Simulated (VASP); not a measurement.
NbH2, 3 atoms in the cell. Symmetry: Fm-3m, No. 225, cubic system. The conventional cell has a = 4.563 Å, b = 4.563 Å, c = 4.563 Å, α = 90.00°, β = 90.00°, γ = 90.00°. Nb (site symmetry m-3m) is surrounded by 8 H at 1.98 Å. H (site symmetry -43m) has 4 Nb at 1.98 Å as nearest neighbours. 

```yaml
Program: VASP 6.6.1
Task: single point
Functional: PBE
Potentials_or_basis: VASP PAW PBE potentials, release 64 (Nb_sv, H)
Cutoff: 520 eV
k_mesh: 6 × 6 × 6
Occupations: gaussian, width 0.1 eV
Spin: no spin polarisation
Dipole_correction: no
Further_INCAR_settings: ALGO = Fast; EDIFF = 1e-06; NBANDS = 14
```

Potentials or basis: VASP PAW PBE potentials, release 64 (Nb_sv, H).

Command:

```bash
$ cat potpaw_PBE.64/Nb_sv/POTCAR potpaw_PBE.64/H/POTCAR > POTCAR
$ mpirun -np 1 vasp_std > vasp.out
```

Hardware: 1 thread of Intel(R) Xeon(R) Platinum 8259CL CPU @ 2.50GHz (Skylake/Cascade Lake), on a shared host.

How long does it take, and how much memory?

It took 8.1 s on 1 thread of Intel(R) Xeon(R) Platinum 8259CL CPU @ 2.50GHz (Skylake/Cascade Lake), on a shared host, peak memory 0.14 GiB. Counts: scf iterations 18, k points 16.
